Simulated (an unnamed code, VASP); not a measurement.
**One calculation of BP, two programs**

The input INCAR:

```
SYSTEM = BP
PREC     = Accurate       ! precision mode
ENCUT    = 520            ! plane-wave cutoff, eV
EDIFF    = 1E-6           ! SCF threshold, eV
ISMEAR   = 0              ! smearing method
SIGMA    = 0.05           ! smearing width, eV
LREAL    = .False.        ! projectors in reciprocal space
LASPH    = .True.         ! aspherical terms in the spheres
NELM     = 100            ! most SCF steps
ALGO     = Fast           ! electronic algorithm
ISIF     = 2              ! what is computed and relaxed
LWAVE    = .False.        ! write WAVECAR
LCHARG   = .False.        ! write CHGCAR
GGA      = PE             ! functional
NBANDS   = 16             ! bands
```

KPOINTS

```
regular mesh
0
Gamma
  12 12 6
  0 0 0
```

Contents of POSCAR:

```
BP
1.0
    3.1883156361      0.0000000000      0.0000000000
   -1.5941578181      2.7611623362      0.0000000000
    0.0000000000      0.0000000000      5.2900735300
B P
2 2
Direct
    0.6666666667      0.3333333333      0.5004073400
    0.3333333333      0.6666666667      0.0004073400
    0.6666666667      0.3333333333      0.9691093046
    0.3333333333      0.6666666667      0.4691093046
```

Input for the unnamed code:

```yaml
crystal:
  lattice:
    - [3.1883156361, 0.0, 0.0]
    - [-1.5941578181, 2.7611623362, 0.0]
    - [0.0, 0.0, 5.29007353]
  atoms:
    - { symbol: B, position: [0.6666666667, 0.3333333333, 0.50040734] }
    - { symbol: B, position: [0.3333333333, 0.6666666667, 0.00040734] }
    - { symbol: P, position: [0.6666666667, 0.3333333333, 0.9691093046] }
    - { symbol: P, position: [0.3333333333, 0.6666666667, 0.4691093046] }
basis:
  ecutwfc: 420
kpoints:
  mp_grid: { grid: [12, 12, 6] }
hamiltonian:
  xc: pbe
scf:
  occupations: { method: gaussian, width: 0.05 }
output:
  forces: true
  stress: true
  eigenvalues: true
```

Change from the starting cell: all P atoms moved +0.500 Å, as atom 3 along Cartesian [0 0 1].

Alike in both runs: task single point; functional PBE; k mesh 12 × 12 × 6; occupations gaussian, width 0.05 eV; no spin polarisation.

```csv
,VASP,unnamed code
version,VASP 6.6.1,unnamed code
potentials or method,"VASP PAW PBE potentials, release 64 (B, P)","scalar-relativistic, plane waves, PAW"
plane-wave cutoff (eV),520,420
valence electrons in the cell,16,16
```

```csv
,VASP,unnamed code,unnamed code less VASP
gap on the k mesh at the Fermi level (eV),none,none,-
pressure (GPa),11.6,11.9,+0.28
largest component of the traceless stress (GPa),1.95,2.15,+0.192
rms of the force components (eV/Å),1.194,1.197,+0.0022
```

Atom by atom the forces differ by 0.002 eV/Å (rms over components). A gap of «none» marks a metal or a gap that the smearing closes.

Caveats: forces of over 1 eV/Å show positions far from the minimum, so gaps and moduli don't describe the material at rest.
